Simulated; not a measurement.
Ga2AsP: a film clamped to a substrate

Computed with DFT PBEsol, scalar-relativistic, plane waves, PAW. Settings: plane waves to 420 eV, k-mesh 12×12×12 (Γ-centred), Gaussian smearing 0.05 eV. No spin polarisation. Energies are free energies at this smearing, counted from the undisturbed cell; pressure is positive in compression.

The starting cell (relaxed at this level; it needn't be the usual structure):

```
Ga P As
1.0
     1.96108    1.13223    6.40863
    -1.96108    1.13223    6.40863
     0.00000   -2.26446    6.40863
Ga P As
2 1 1
Direct
  0.99750 0.99750 0.99750
  0.50258 0.50258 0.50258
  0.62511 0.62511 0.62511
  0.12481 0.12481 0.12481
```

The cell (4 atoms, V0 = 85.38 Å³) is strained by p along both x and y and by q along z, fractional coordinates fixed. τp = (1/V0) ∂E/∂p = (σxx + σyy)(1 + p)(1 + q) and τq = (1/V0) ∂E/∂q = σzz(1 + p)², with tension positive.

| p | q | ΔE (meV/atom) | τp (GPa) | τq (GPa) |
| --- | --- | --- | --- | --- |
| 0.000 | 0.000 | 0.00 | 0.00 | -0.01 |
| -0.015 | 0.000 | 6.56 | -6.73 | -0.70 |
| 0.015 | 0.000 | 5.95 | 5.81 | 0.60 |
| 0.000 | -0.015 | 2.97 | -0.66 | -3.04 |
| 0.000 | 0.015 | 2.66 | 0.63 | 2.60 |

Question: Get the second derivatives of the energy density.

Answer: Central differences give A = ∂τp/∂p = 418 GPa (C11 + C22 + 2 C12), C = ∂τq/∂q = 188 GPa (C33) and the cross term B = ∂τq/∂p = 43 GPa (C13 + C23); ∂τp/∂q = 43 GPa must equal B, and any difference shows higher-order terms. The ions are clamped.

Question: A film of this crystal grows with z along the normal on a substrate that imposes p. How does its thickness respond, and what does the misfit cost?

Answer: Count p and q from the stress-free cell. A free surface needs τq = 0, so q = −(B/C) p = -0.23 p. The energy density left is (A − B²/C) p²/2 = M p², with the biaxial modulus M = 204 GPa; a misfit of 1 % costs 2.72 meV/atom, against 2.78 meV/atom if the thickness were held.

At p = 0.030 the energies along q are 30.3 (q = -0.030), 23.3 (q = -0.015), 22.7 (q = 0.000), 27.6 (q = 0.015), 37.2 (q = 0.030) meV/atom.

Question: Does the linear rule hold at this misfit?

Answer: A parabola through the lowest point and its neighbours has its minimum at q = -0.006, 22.2 meV/atom. With the stress left in the starting cell, τp0 and τq0, linear elasticity gives q = −(τq0 + Bp)/C = -0.007 and E = V0(τp0 p + τq0 q + Ap²/2 + Bpq + Cq²/2)/N = 24.5 meV/atom. The two agree within a tenth in energy.

Forces appear on the atoms along this scan, and letting them relax would lower the energy and soften the response.

Timing: 25 of the runs behind this (PBEsol single point; inputs of 4 atoms) took 8.4 to 54 s of wall time each (median 11 s), on 1 to 2 threads of Intel Xeon 6975P-C (Granite Rapids) or Intel Xeon Platinum 8259CL (Skylake/Cascade Lake). Launch command of the longest: `dft run input.yaml --threads 1 --pin off --max-ram 2560MiB --backend cpu --events-out ev --progress --plain --runs-dir out`. The hosts were shared, and the program was a development build.
